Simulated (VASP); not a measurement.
The system is P2W.

```
P W
1.0
     1.57616   -5.56771    0.00000
     1.57616    5.56771    0.00000
     0.00000    0.00000    4.95605
P W
4 2
Direct
  0.57014 0.42986 0.11716
  0.42986 0.57014 0.61716
  0.70292 0.29708 0.79951
  0.29708 0.70292 0.29951
  0.90691 0.09309 0.00033
  0.09309 0.90691 0.50033
```

Base run:

| Item | Value |
| --- | --- |
| Program | VASP 6.6.1 |
| Functional | PBE |
| Potentials or basis | VASP PAW PBE potentials, release 64 (P, W_sv) |
| Cutoff | 520 eV |
| k mesh | 12 × 12 × 8 |
| Occupations | methfessel-paxton, width 0.1 eV |
| Spin | no spin polarisation |

Its results: pressure 5.5 GPa; largest force 0.138 eV/Å.

Task: The run is repeated on the same cell with these changes: functional from PBE to LDA; potentials or basis from VASP PAW PBE potentials, release 64 (P, W_sv) to VASP PAW LDA potentials, release 64 (P, W_sv). What comes out?

Result: Pressure -3.0 GPa; largest force 0.106 eV/Å.

Wall-clock times with 6 atoms in the input: PBE band structure, 4.4 min; LDA band structure, 5 min. They ran on 4 MPI ranks of Intel Xeon 6975P-C (Granite Rapids). Launch command: `mpirun -np 4 vasp_std > vasp.out`. Each time covers all that its run computed. The hosts were shared, so the times are rough.
